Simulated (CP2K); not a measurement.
# Fe (Im-3m) in CP2K: single point with PBEsol

Aim: the single point of Fe with PBEsol.

Program: CP2K 2026.2. These are calculated values, not measurements. Logs are shortened: lines on timing, memory, paths and dates and some standing lists are left out, and cuts for length are marked.

## (1) Starting point

It takes space group Im-3m (No. 229, cubic). The conventional cell has a = 2.886 Å, b = 2.886 Å, c = 2.886 Å, α = 90.00°, β = 90.00°, γ = 90.00°. Fe (site symmetry m-3m) is surrounded by 8 Fe at 2.50 Å.

## (2) Single point, PBEsol, collinear spin, ferromagnetic start

fe_scf.inp reads:

```
&GLOBAL
  PROJECT fe_scf
  RUN_TYPE ENERGY_FORCE
  PRINT_LEVEL LOW
&END GLOBAL
&FORCE_EVAL
  METHOD QS
  STRESS_TENSOR ANALYTICAL
  &DFT
    BASIS_SET_FILE_NAME BASIS_MOLOPT_UZH
    POTENTIAL_FILE_NAME POTENTIAL_UZH
    UKS T
    MULTIPLICITY 5
    &MGRID
      CUTOFF 500
      REL_CUTOFF 60
      NGRIDS 4
    &END MGRID
    &QS
      METHOD GPW
      EPS_DEFAULT 1.0E-10
    &END QS
    &KPOINTS
      SCHEME MONKHORST-PACK 13 13 13
      GAMMA_CENTERED T
      SYMMETRY T
      SYMMETRY_BACKEND SPGLIB
    &END KPOINTS
    &SCF
      SCF_GUESS ATOMIC
      EPS_SCF 1.0E-6
      MAX_SCF 150
      ADDED_MOS 11 15
      CHOLESKY OFF
      EPS_EIGVAL 1.0E-7
      &DIAGONALIZATION ON
        ALGORITHM STANDARD
      &END DIAGONALIZATION
      &MIXING ON
        METHOD PULAY_MIXING
        ALPHA 0.4
        BETA 1.5
        NBUFFER 6
      &END MIXING
      &SMEAR ON
        METHOD FERMI_DIRAC
        ELECTRONIC_TEMPERATURE 580.23
      &END SMEAR
    &END SCF
    &XC
      &XC_FUNCTIONAL
        &PBE
          PARAMETRIZATION PBESOL
        &END PBE
      &END XC_FUNCTIONAL
    &END XC
    &PRINT
      &KPOINTS ON
      &END KPOINTS
      &MULLIKEN ON
      &END MULLIKEN
      &MO ON
        ENERGIES T
        OCCUPATION_NUMBERS T
        &EACH
          QS_SCF 0
        &END EACH
        ADD_LAST NUMERIC
      &END MO
      &LOWDIN ON
      &END LOWDIN
      &HIRSHFELD ON
        SHAPE_FUNCTION DENSITY
      &END HIRSHFELD
      &E_DENSITY_CUBE ON
        STRIDE 2
      &END E_DENSITY_CUBE
      &V_HARTREE_CUBE ON
        STRIDE 2
      &END V_HARTREE_CUBE
      &ELF_CUBE ON
        STRIDE 2
      &END ELF_CUBE
    &END PRINT
  &END DFT
  &SUBSYS
    &CELL
      A 2.4993493153 0.0000000000 0.0000000000
      B -0.8331164384 2.3564091326 0.0000000000
      C -0.8331164384 -1.1782045663 2.0407101705
      PERIODIC XYZ
    &END CELL
    &COORD
      SCALED
      Fe  0.0000000000 0.0000000000 0.0000000000
    &END COORD
    &KIND Fe
      BASIS_SET TZVP-MOLOPT-PBE-GTH-q16
      POTENTIAL GTH-PBE-q16
      MAGNETIZATION 4.5
    &END KIND
    &PRINT
      &ATOMIC_COORDINATES ON
      &END ATOMIC_COORDINATES
      &CELL ON
      &END CELL
    &END PRINT
  &END SUBSYS
  &PRINT
    &FORCES ON
    &END FORCES
    &STRESS_TENSOR ON
    &END STRESS_TENSOR
  &END PRINT
&END FORCE_EVAL
```

Potentials or basis: POTENTIAL_UZH Fe GTH-PBE-q16; TZVP-MOLOPT-PBE-GTH basis.

Started as:

```bash
$ OMP_NUM_THREADS=1 cp2k.psmp -i fe_scf.inp -o fe_scf.out
```

fe_scf.out:

```text

 CP2K| version string:                                       CP2K version 2026.2
 CP2K| Input file name                                                fe_scf.inp

 GLOBAL| Force Environment number                                              1
 GLOBAL| Basis set file name                                    BASIS_MOLOPT_UZH
 GLOBAL| Potential file name                                       POTENTIAL_UZH
 GLOBAL| MM Potential file name                                     MM_POTENTIAL
 GLOBAL| Coordinate file name                                      __STD_INPUT__
 GLOBAL| Method name                                                        CP2K
 GLOBAL| Project name                                                     fe_scf
 GLOBAL| Run type                                                   ENERGY_FORCE
 GLOBAL| FFT library                                                       FFTW3
[... 5 lines left out ...]
 GLOBAL| Global print level                                                  LOW
 GLOBAL| Total number of message passing processes                             1
 GLOBAL| Number of threads for this process                                    1
 GLOBAL| CPU model name                                                  UNKNOWN

 CELL| Volume [angstrom^3]:                                            12.018741
 CELL| Vector a [angstrom]:       2.499     0.000     0.000   |a| =     2.499349
 CELL| Vector b [angstrom]:      -0.833     2.356     0.000   |b| =     2.499349
 CELL| Vector c [angstrom]:      -0.833    -1.178     2.041   |c| =     2.499349
 CELL| Angle (b,c), alpha [degree]:                                   109.471221
 CELL| Angle (a,c), beta  [degree]:                                   109.471221
 CELL| Angle (a,b), gamma [degree]:                                   109.471221
 CELL| Numerically orthorhombic:                                              NO
 CELL| Periodicity                                                           XYZ

 CELL_REF| Volume [angstrom^3]:                                        12.018741
 CELL_REF| Vector a [angstrom     2.499     0.000     0.000   |a| =     2.499349
 CELL_REF| Vector b [angstrom    -0.833     2.356     0.000   |b| =     2.499349
 CELL_REF| Vector c [angstrom    -0.833    -1.178     2.041   |c| =     2.499349
 CELL_REF| Angle (b,c), alpha [degree]:                               109.471221
 CELL_REF| Angle (a,c), beta  [degree]:                               109.471221
 CELL_REF| Angle (a,b), gamma [degree]:                               109.471221
 CELL_REF| Numerically orthorhombic:                                          NO
 CELL_REF| Periodicity                                                       XYZ
[... 9 lines left out ...]
 TOTAL NUMBERS AND MAXIMUM NUMBERS

  Total number of            - Atomic kinds:                                   1
                             - Atoms:                                          1
                             - Shell sets:                                     1
                             - Shells:                                        11
                             - Primitive Cartesian functions:                  6
                             - Cartesian basis functions:                     41
                             - Spherical basis functions:                     35

  Maximum angular momentum of- Orbital basis functions:                        3
                             - Local part of the GTH pseudopotential:          2
                             - Non-local part of the GTH pseudopotential:      3

 MODULE QUICKSTEP: ATOMIC COORDINATES IN ANGSTROM

   Atom Kind Element         X             Y             Z       Z(eff)     Mass
      1    1 Fe   26      0.000000      0.000000      0.000000  16.0000  55.8450

 SCF PARAMETERS         Density guess:                                    ATOMIC
                        --------------------------------------------------------
                        max_scf:                                             150
                        max_scf_history:                                       0
                        max_diis:                                              4
[... 5 lines left out ...]
                        --------------------------------------------------------
                        level_shift [a.u.]:                             0.000000
                        added MOs                                        11   15
                        --------------------------------------------------------
                        Mixing method:                              PULAY_MIXING
                                                charge density mixing in g-space
                        --------------------------------------------------------
                        Smear method:                                FERMI_DIRAC
                        Electronic temperature [K]:                        580.2
                        Electronic temperature [a.u.]:                  1.84E-03
                        Accuracy threshold:                             1.00E-10
                        --------------------------------------------------------
                        No outer SCF

 *******************************************************************************
[... 71 lines left out ...]

 SCF WAVEFUNCTION OPTIMIZATION

  Step     Update method      Time    Convergence         Total energy    Change
  ------------------------------------------------------------------------------
     1 NoMix/Diag. 0.40E+00   20.4     0.56109392      -124.1602054695 -1.24E+02
     2 Pulay/Diag. 0.40E+00   16.6     0.30527915      -126.2294656061 -2.07E+00
     3 Pulay/Diag. 0.40E+00   16.5     0.03865445      -123.7948185132  2.43E+00
     4 Pulay/Diag. 0.40E+00   16.5     0.02551921      -123.3366440092  4.58E-01
     5 Pulay/Diag. 0.40E+00   16.5     0.02367868      -123.4794944166 -1.43E-01
     6 Pulay/Diag. 0.40E+00   16.5     0.00620102      -123.4870172449 -7.52E-03
     7 Pulay/Diag. 0.40E+00   16.6     0.00894759      -123.5215054379 -3.45E-02
     8 Pulay/Diag. 0.40E+00   16.5     0.00149345      -123.4789312060  4.26E-02
     9 Pulay/Diag. 0.40E+00   16.7     0.00153361      -123.4840761073 -5.14E-03
    10 Pulay/Diag. 0.40E+00   16.7     0.00516795      -123.4724206480  1.17E-02
    11 Pulay/Diag. 0.40E+00   16.8     0.00079601      -123.4217959040  5.06E-02
[... 18 lines left out ...]
    30 Pulay/Diag. 0.40E+00   16.7     0.00004291      -123.4279644639 -4.51E-04
    31 Pulay/Diag. 0.40E+00   16.4     0.00014924      -123.4277926791  1.72E-04
    32 Pulay/Diag. 0.40E+00   16.0     0.00000386      -123.4282171506 -4.24E-04
    33 Pulay/Diag. 0.40E+00   16.6     0.00000209      -123.4281729093  4.42E-05
    34 Pulay/Diag. 0.40E+00   17.8     0.00001112      -123.4281990298 -2.61E-05
    35 Pulay/Diag. 0.40E+00   17.5     0.00001873      -123.4282363872 -3.74E-05
    36 Pulay/Diag. 0.40E+00   17.5     0.00001114      -123.4280981487  1.38E-04
    37 Pulay/Diag. 0.40E+00   16.5     0.00004327      -123.4280435991  5.45E-05
    38 Pulay/Diag. 0.40E+00   16.9     0.00000437      -123.4276148570  4.29E-04
    39 Pulay/Diag. 0.40E+00   17.2     0.00000034      -123.4276599576 -4.51E-05

  *** SCF run converged in    39 steps ***

  Electronic density on regular grids:        -15.9999999896        0.0000000104
  Core density on regular grids:               15.9999999996       -0.0000000004
  Total charge density on r-space grids:        0.0000000100
  Total charge density g-space grids:           0.0000000100

  Overlap energy of the core charge distribution:               0.00000000000000
  Self energy of the core charge distribution:               -200.62678238848400
  Core Hamiltonian energy:                                     55.96908346745481
  Hartree energy:                                              34.31863321886230
  Exchange-correlation energy:                                -13.08822016224067
  Electronic entropic energy:                                  -0.00037409266795
  Fermi energy:                                                 0.45985255394342

  Total energy:                                              -123.42765995758703
  Total energy (extrapolated to T->0):                       -123.42747291125305

 MO| ALPHA EIGENVALUES AND OCCUPATION NUMBERS FOR K POINT 1
 MO|
 MO|  Index      Eigenvalue [a.u.]        Eigenvalue [eV]             Occupation
 MO|      1              -2.772227             -75.436141               1.000000
 MO|      2              -1.531595             -41.676813               1.000000
 MO|      3              -1.531595             -41.676813               1.000000
 MO|      4              -1.530567             -41.648843               1.000000
 MO|      5               0.295395               8.038108               1.000000
 MO|      6               0.295395               8.038108               1.000000
[... 366 lines left out ...]
 MO|     20               2.553733              69.490602               0.000000
 MO|     21               2.591494              70.518139               0.000000
 MO| Sum:                                                               6.000000
 MO| E(Fermi):            0.459853 a.u.         12.513224 eV
 MO| Band gap:            0.185288 a.u.          5.041939 eV

 [... the levels of further k-points ...]

  Integrated spin density:                                          2.4860052517
  Integrated absolute spin density:                                 2.6184808136

 The sum of alpha and beta density is written in Cube    file format to the file:

 fe_scf-ELECTRON_DENSITY-1_0.cube

 The spin density is written in Cube    file format to the file:

 fe_scf-SPIN_DENSITY-1_0.cube

 !-----------------------------------------------------------------------------!
                     Mulliken Population Analysis

 #  Atom  Element  Kind  Atomic population (alpha,beta) Net charge  Spin moment
       1     Fe       1         9.243003     6.756997    -0.000000     2.486005
 # Total charge and spin        9.243003     6.756997    -0.000000     2.486005

 !-----------------------------------------------------------------------------!

 !-----------------------------------------------------------------------------!
                           Hirshfeld Charges

  #Atom  Element  Kind  Ref Charge     Population       Spin moment  Net charge
      1       Fe     1      16.000    9.243   6.757            2.486     -0.000

  Total Charge                                                           -0.000
 !-----------------------------------------------------------------------------!

 LOWDIN POPULATION ANALYSIS

 #  Atom  Element  Kind  Atomic population (alpha,beta) Net charge  Spin moment
       1     Fe       1         9.243003     6.756997     0.000000     2.486005
 # Total charge and spin        9.243003     6.756997     0.000000     2.486005

               ----- ELF is computed on the real space grid -----

 ELF is written in Cube    file format to the file:

 fe_scf-ELF_S1-1_0.cube

 ELF is written in Cube    file format to the file:

 fe_scf-ELF_S2-1_0.cube

 ENERGY| Total FORCE_EVAL ( QS ) energy [hartree]           -123.427659804661317

 FORCES| Atomic forces [hartree/bohr]
 FORCES|   Atom     x               y               z               |f|
 FORCES|      1 -2.50838699E-15  4.52617189E-15  1.01985593E-14   1.14362953E-14
 FORCES| Sum    -2.50838699E-15  4.52617189E-15  1.01985593E-14
 FORCES| Total atomic force                                       1.14362953E-14

 STRESS| Analytical stress tensor [bar]
 STRESS|                        x                   y                   z
 STRESS|      x       -1.22456741136E+05   3.15848622898E+01   5.57005847492E+01
 STRESS|      y        3.15848622898E+01  -1.22434104564E+05   7.79646151941E+01
 STRESS|      z        5.57005847492E+01   7.79646151941E+01  -1.22343594463E+05
 STRESS| 1/3 Trace                                            -1.22411480054E+05
 STRESS| Determinant                                          -1.83428176127E+15

 STRESS| Eigenvectors and eigenvalues of the analytical stress tensor [bar]
 STRESS|                        1                   2                   3
 STRESS| Eigenvalues  -1.22479664829E+05  -1.22478759315E+05  -1.22276016019E+05
 STRESS|      x           0.809769962084      0.482434097036      0.333961001500
 STRESS|      y           0.300754769544     -0.829993924745      0.469741049390
 STRESS|      z          -0.503804701350      0.279941827712      0.817198504645
```

Run time: 12 min. Hardware: 1 thread of Arm Neoverse V1, shared host; peak memory 0.33 GiB.

What came out:

```yaml
Free_energy: -3358.6374 eV
Pressure: -12.2 GPa
Net_moment: 2.49 μB per cell
Absolute_moment: 2.62 μB per cell
Site_moments: Fe +2.49 μB
```

Caveat: the potentials were made for another functional, which shifts forces and pressure; the basis of atomic orbitals isn't converged, which shifts pressures, moduli and gaps.
